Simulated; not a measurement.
**GeSe: equation of state with PBE**

GeSe:

```
Se Ge
1.0
     0.00000    2.80845    2.80845
     2.80845    0.00000    2.80845
     2.80845    2.80845    0.00000
Se Ge
1 1
Direct
  0.50000 0.50000 0.50000
  0.00000 0.00000 0.00000
```

Measurements of this composition are mostly on another form, of space group No. 62.

```yaml
Program: an electronic-structure code
Task: equation of state
Functional: PBE
Potentials_or_basis: built-in PAW
Cutoff: 420 eV
Density_cutoff: 1680 eV
k_mesh: 8 × 8 × 8
Occupations: fermi-dirac, width 0.05 eV
Spin: no spin polarisation
```

| Item | Value |
| --- | --- |
| Equilibrium volume | 22.70 Å³/atom |
| Bulk modulus | 57 GPa |
| Pressure derivative of the bulk modulus | 4.4 |

Energy against volume, from the lowest point:
```tsv
volume (Å³/atom)	energy (meV/atom)
20.822	32.34
21.265	18.13
21.708	8.30
22.151	2.39
22.594	0.00
23.037	0.78
23.481	4.42
```

All runs of the series together: 12 s on 1 thread of Arm Neoverse V1 (shared host).
